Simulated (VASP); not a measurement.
# CaCd (Pm-3m) in VASP: single point with r2SCAN

Aim: the single point of CaCd with r2SCAN.

Everything below comes from runs of VASP 6.6.1. Logs are shortened: lines on timing, memory, paths and dates and some standing lists are left out, and cuts for length are marked.

### Step 1. The crystal as given

The structure is cubic, space group Pm-3m (No. 221). Conventional cell: a = 3.816 Å, b = 3.816 Å, c = 3.816 Å, α = 90.00°, β = 90.00°, γ = 90.00°. Ca (site symmetry m-3m) has 8 Cd at 3.31 Å as nearest neighbours. Cd (site symmetry m-3m) has 8 Ca at 3.31 Å as nearest neighbours.

The cell comes from a database or a generator and needn't be the stable form of this composition.

### Step 2. Single point, r2SCAN

File POSCAR:

```
CaCd
1.0
    3.8163571735      0.0000000000      0.0000000000
    0.0000000000      3.8163571735      0.0000000000
    0.0000000000      0.0000000000      3.8163571735
Ca Cd
1 1
Direct
    0.0000000000      0.0000000000      0.0000000000
    0.5000000000      0.5000000000      0.5000000000
```

File INCAR.step1:

```
SYSTEM = CaCd
  ALGO = Normal
  EDIFF = 1E-4
  ENCUT = 520
  GGA = PE
  ISMEAR = 0
  LASPH = .True.
  LCHARG = .False.
  LREAL = .False.
  LWAVE = .True.
  NBANDS = 18
  NELM = 100
  PREC = Accurate
  SIGMA = 0.1
```

File INCAR.step2:

```
SYSTEM = CaCd
  ALGO = Normal
  EDIFF = 1E-6
  ENCUT = 520
  ISIF = 2
  ISMEAR = 0
  ISTART = 1
  LASPH = .True.
  LCHARG = .False.
  LMIXTAU = .True.
  LREAL = .False.
  LWAVE = .False.
  METAGGA = R2SCAN
  NBANDS = 18
  NELM = 100
  PREC = Accurate
  SIGMA = 0.1
```

File KPOINTS:

```
k-points
0
Gamma
  12 12 12
  0 0 0
```

Potentials or basis: VASP PAW PBE potentials, release 64 (Ca_sv, Cd).

Run with:

```bash
$ cat potpaw_PBE.64/Ca_sv/POTCAR potpaw_PBE.64/Cd/POTCAR > POTCAR
$ cp INCAR.step1 INCAR
$ mpirun -np 1 vasp_std > vasp.out
$ cp INCAR.step2 INCAR
$ mpirun -np 1 vasp_std > vasp.out
```

OUTCAR:

```text
SYSTEM = CaCd
   EDIFF = 1E-6
   ENCUT = 520
   ISIF = 2
   ISMEAR = 0
   ISTART = 1
   LASPH = .True.
   LREAL = .False.
   METAGGA = R2SCAN
   NELM = 100
   PREC = Accurate

 ion  position               nearest neighbor table
   1  0.000  0.000  0.000-   2 3.31   2 3.31   2 3.31   2 3.31   2 3.31   2 3.31   2 3.31   2 3.31

   2  0.500  0.500  0.500-   1 3.31   1 3.31   1 3.31   1 3.31   1 3.31   1 3.31   1 3.31   1 3.31

  LATTYP: Found a simple cubic cell.
 ALAT       =     3.8163571735

  Lattice vectors:

 A1 = (   3.8163571735,   0.0000000000,   0.0000000000)
 A2 = (   0.0000000000,   3.8163571735,   0.0000000000)
 A3 = (   0.0000000000,   0.0000000000,   3.8163571735)

Analysis of symmetry for initial positions (statically):
=====================================================================
 Subroutine PRICEL returns:
 Original cell was already a primitive cell.

 Routine SETGRP: Setting up the symmetry group for a
 simple cubic supercell.

 Subroutine GETGRP returns: Found 48 space group operations
 (whereof 48 operations were pure point group operations)
 out of a pool of 48 trial point group operations.

The static configuration has the point symmetry O_h .

Analysis of symmetry for dynamics (positions and initial velocities):
=====================================================================
 Subroutine PRICEL returns:
 Original cell was already a primitive cell.

 Routine SETGRP: Setting up the symmetry group for a
 simple cubic supercell.

 Subroutine GETGRP returns: Found 48 space group operations
 (whereof 48 operations were pure point group operations)
 out of a pool of 48 trial point group operations.

The dynamic configuration has the point symmetry O_h .

 Subroutine INISYM returns: Found 48 space group operations
 (whereof 48 operations are pure point group operations),
 and found     1 'primitive' translations

----------------------------------------------------------------------------------------

                                     Primitive cell

  volume of cell :      55.5836

  direct lattice vectors                    reciprocal lattice vectors
     3.816357174  0.000000000  0.000000000     0.262029982  0.000000000  0.000000000
     0.000000000  3.816357174  0.000000000     0.000000000  0.262029982  0.000000000
     0.000000000  0.000000000  3.816357174     0.000000000  0.000000000  0.262029982

  length of vectors
     3.816357174  3.816357174  3.816357174     0.262029982  0.262029982  0.262029982

  position of ions in fractional coordinates (direct lattice)
     0.000000000  0.000000000  0.000000000
     0.500000000  0.500000000  0.500000000
[... 78 lines left out ...]
   LREAL  =      F    real-space projection
   EDIFFG = 0.1E-04   stopping-criterion for IOM
   NSW    =      0    number of steps for IOM
   IBRION =     -1    ionic relax: 0-MD 1-quasi-New 2-CG
   NFREE  =      0    steps in history (QN), initial steepest desc. (CG)
   ISIF   =      2    stress and relaxation
   ISYM   =      2    0-nonsym 1-usesym 2-fastsym
   POTIM  = 0.5000    time-step for ionic-motion
   TEBEG  =    0.0;   TEEND  =   0.0 temperature during run
   PSTRESS=    0.0 pullay stress
   NELECT =      22.0000    total number of electrons
   NUPDOWN=      -1.0000    fix difference up-down
   EMIN   =  10.00;   EMAX   =-10.00  energy-range for DOS
   EFERMI =   0.00;   METHOD = LEGACY
   ISMEAR =     0;   SIGMA  =   0.10  broadening in eV -4-tet -1-fermi 0-gaus
   EFERMI_NEDOS =   21; number of points for ismear=-14 and -15
   IALGO  =     38    algorithm
   IMIX   =      4    mixing-type and parameters
     AMIX     =   0.40;   BMIX     =  1.00
     AMIX_MAG =   1.60;   BMIX_MAG =  1.00
  volume/ion in A,a.u.               =      27.79       187.55
  Fermi-wavevector in a.u.,A,eV,Ry     =   1.201988  2.271428 19.657351  1.444775
  Thomas-Fermi vector in A             =   2.337781
   LORBIT       =      0    0 simple, 1 ext, 2 COOP (PROOUT), +10 PAW based schemes
   METAGGA = R2SCAN    functional components
   LHFCALC =     F    Hartree Fock is set to
   AEXX    =    0.0000 exact exchange contribution
   IVDW    =     0    specifies the selected vdW correction
   LEPSILON=     F    determine dielectric tensor
   LRPA    =     F    only Hartree local field effects (RPA)
 non-spin polarized calculation
 Gauss-broadening in eV      SIGMA  =   0.10
  energy-cutoff  :      520.00
  volume of cell :       55.58
 maximum number of plane-waves:      1518
   NGX = 15   NGY = 15   NGZ = 15

 number of electron      22.0000000 magnetization

 Free energy of the ion-electron system (eV)
  ---------------------------------------------------
  ext. energy  EPLUGINS =         0.00000000
  ---------------------------------------------------
  free energy    TOTEN  =       -27.89050819 eV

  energy without entropy =      -27.88425067  energy(sigma->0) =      -27.88737943

 E-fermi :   2.6056     XC(G=0): -10.0957

 val. band max:        2.6050380830   @ k =   0.3333   0.3333   0.3333
 cond. band min:       2.6131411406   @ k =   0.4167   0.3333   0.3333
 fundamental gap:      0.0081030576
 Fermi energy:         2.6055998353

 k-point     1 :       0.0000    0.0000    0.0000
  band No.  band energies     occupation
      1     -40.5626      2.00000
      2     -20.6546      2.00000
      3     -20.6546      2.00000
      4     -20.6546      2.00000
      5      -6.4945      2.00000
      6      -6.4945      2.00000
[... 481 lines left out ...]
      5      -6.4433      2.00000
      6      -6.3854      2.00000
[... 10 lines left out ...]
     17       8.6490      0.00000
     18       9.5456      0.00000

 [... further k-points ...]

------------------------ aborting loop because EDIFF is reached ----------------------------------------

  FORCE on cell =-STRESS in cart. coord.  units (eV):
  Direction    XX          YY          ZZ          XY          YZ          ZX
  --------------------------------------------------------------------------------------
  -------------------------------------------------------------------------------------
  Total        0.0552862      0.0552862      0.0552862      0.0000000      0.0000000      0.0000000
  in kB        1.5936043      1.5936043      1.5936043      0.0000000      0.0000000      0.0000000
  external PRESSURE =       1.5936043 kB  Pullay stress =       0.0000000 kB

 VOLUME and BASIS-vectors are now :
 -----------------------------------------------------------------------------
  energy-cutoff  :      520.00
  volume of cell :       55.58
      direct lattice vectors                 reciprocal lattice vectors
     3.816357174  0.000000000  0.000000000     0.262029982  0.000000000  0.000000000
     0.000000000  3.816357174  0.000000000     0.000000000  0.262029982  0.000000000
     0.000000000  0.000000000  3.816357174     0.000000000  0.000000000  0.262029982

 POSITION                                       TOTAL-FORCE (eV/Angst)
 -----------------------------------------------------------------------------------
      0.00000      0.00000      0.00000         0.000000      0.000000      0.000000
      1.90818      1.90818      1.90818         0.000000      0.000000      0.000000
 -----------------------------------------------------------------------------------
    total drift:                                0.000000      0.000000      0.000000

  FREE ENERGIE OF THE ION-ELECTRON SYSTEM (eV)
  ---------------------------------------------------
  free  energy   TOTEN  =       -27.8905081850 eV

  energy  without entropy=      -27.8842506675  energy(sigma->0) =      -27.88737943
```

OUTCAR.step1:

```text
SYSTEM = CaCd
   EDIFF = 1E-4
   ENCUT = 520
   GGA = PE
   ISMEAR = 0
   LASPH = .True.
   LREAL = .False.
[... 726 lines left out ...]
      0.00000      0.00000      0.00000         0.000000      0.000000      0.000000
      1.90818      1.90818      1.90818         0.000000      0.000000      0.000000
 -----------------------------------------------------------------------------------
    total drift:                                0.000000      0.000000      0.000000

  FREE ENERGIE OF THE ION-ELECTRON SYSTEM (eV)
  ---------------------------------------------------
  free  energy   TOTEN  =        -3.4064073892 eV

  energy  without entropy=       -3.3994657298  energy(sigma->0) =       -3.40293656
```

Run time: 2.8 min. Hardware: 1 thread of Intel Xeon Platinum 8259CL at 2.50GHz (Skylake/Cascade Lake), shared host; peak memory 0.23 GiB.

What came out:

- Free energy: -27.8905 eV
- Pressure: 0.2 GPa
- Band gap on the k mesh: none (metal or under the smearing width)

Levels at points of the mesh, in eV from the Fermi level:
```tsv
k point	band 9	band 10	band 11	band 12	band 13	band 14
(0.00, 0.00, 0.00)	-8.85	-6.60	1.77	1.77	4.53	4.53
(0.50, 0.00, 0.00)	-8.84	-4.17	-2.77	2.10	2.57	2.57
(0.50, 0.50, 0.00)	-8.68	-2.96	-0.54	-0.54	1.48	3.80
(0.50, 0.50, 0.50)	-8.67	-0.64	-0.64	-0.64	0.10	4.57
```

Caveat: the PAW data sets were made with another functional, which shifts forces and pressure a little.
